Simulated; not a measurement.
# From BeTe to YTe

```yaml
crystal:
  lattice:
    - [0.00000, 2.72619, 2.72619]
    - [2.72619, 0.00000, 2.72619]
    - [2.72619, 2.72619, 0.00000]
  atoms:
    - { symbol: Be, position: [0.00000, 0.00000, 0.00000] }
    - { symbol: Te, position: [0.50000, 0.50000, 0.50000] }
```

Computed with plane-wave PAW DFT: PBE, 420 eV cutoff, 11×11×11 Γ-centred mesh, gaussian occupations of width 0.280 eV. Spin: none. Single points at fixed atoms.

Now every Be is replaced by Y on the same fractional sites, and the cell goes from 20.26 to 27.66 Å³ an atom (a = 4.277 Å, b = 4.277 Å, c = 4.277 Å, α = 60.00°, β = 60.00°, γ = 60.00°; 10×10×10 Γ-centred mesh, fermi-dirac occupations of width 0.100 eV).

**Question.** What changes?

**Answer.** The runs give:

| quantity | BeTe | YTe |
| --- | --- | --- |
| pressure (GPa) | -3.0 | 4.2 |
| formation energy (eV/atom) | 0.162 | -1.299 |

Mean Bader charges in e: Be +1.26 becomes Y +1.51; Te -1.26 → -1.51. Y is less electronegative than Be (Pauling 1.22 against 1.57); its site ends 0.25 e more positive, though valence and size count here beside electronegativity; the Te atoms balance it. Neither shows a clear gap on its mesh. At these unrelaxed cells the formation energy of YTe is the lower, by 1.46 eV an atom.

Origins: BeTe, a known structure type with other elements put in, at an estimated volume; YTe, a database entry at a slightly scaled volume. An invented cell need not be a known compound.

Caveats: atoms and cells are not relaxed; wide smearing; pressure is positive in compression; a dash marks a value that doesn't apply or isn't given.

Of two timed runs behind this (inputs of 2 atoms), the shorter took 10 s of wall time and the longer 12 s, on one thread (processor not recorded). The program was a development build.
